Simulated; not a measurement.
Runs of the program on GaP. The structure is hexagonal, space group P6_3mc (No. 186). The conventional cell has a = 3.842 Å, b = 3.842 Å, c = 6.333 Å, α = 90.00°, β = 90.00°, γ = 120.00°. Ga (site symmetry 3m) has 4 P at 2.36 to 2.37 Å as nearest neighbours. P (site symmetry 3m) is surrounded by 4 Ga at 2.36 to 2.37 Å. Measurements of this composition are mostly on another form, of space group No. 216.

```csv
task,level,cell,k mesh,cutoff (eV),smearing,atoms under strain,points for each segment of the path,gap on the mesh (eV),pressure (GPa),relaxed volume (Å³/atom)
relaxation of cell and atoms,RPBE,relaxed,8 × 8 × 4,420,fermi-dirac 0.05 eV,-,-,(a),0.0,21.43
relaxation of cell and atoms,BLYP+D3(BJ),relaxed,8 × 8 × 4,420,fermi-dirac 0.05 eV,-,-,(b),0.0,20.25
relaxation of cell and atoms,LDA,relaxed,8 × 8 × 4,420,fermi-dirac 0.05 eV,-,-,1.28,0.0,19.58
elastic constants,r2SCAN,as given,7 × 7 × 4,500,fixed,clamped,-,1.74,0.1,-
band structure,exchange-only PBE,as given,8 × 8 × 4,420,fermi-dirac 0.05 eV,-,14,1.43,12.9,-
```

Alike in all rows: potentials or basis built-in PAW; no spin polarisation.

Question: Fill in the values left out.

Answer: (a) 1.31; (b) 1.40.

Caveats: the PAW data sets come from PBE, with cores solved anew for the run's functional, which leaves a small shift of forces and pressure; the plane-wave basis is chosen anew once the cell has moved, so the energies of steps on either side of that aren't comparable (some runs); odd divisions of the mesh miss points on the zone boundary, where band edges often lie, so the gap on the mesh can be too wide (some runs).

A k mesh can miss the band edges, and the runs leave out spin-orbit coupling on Ga.

Runs at the PBE level aren't shown here.

Timing: 5 timed runs behind this (inputs of 4 atoms) took 9.1 to 68 s of wall time each (median 11 s), on 2 threads of Arm Neoverse V2. Among them: BLYP+D3(BJ) cell relaxation, 9.1 s; LDA cell relaxation, 11 s; RPBE cell relaxation, 12 s; r2SCAN elastic-constant run, 68 s. Launch command: `dft run input.yaml --threads 2 --pin off --max-ram 5120MiB --backend cpu --events-out ev --progress --plain --runs-dir out`. The times give a sense of scale, and aren't a controlled comparison. The hosts were shared, and the program was a development build.
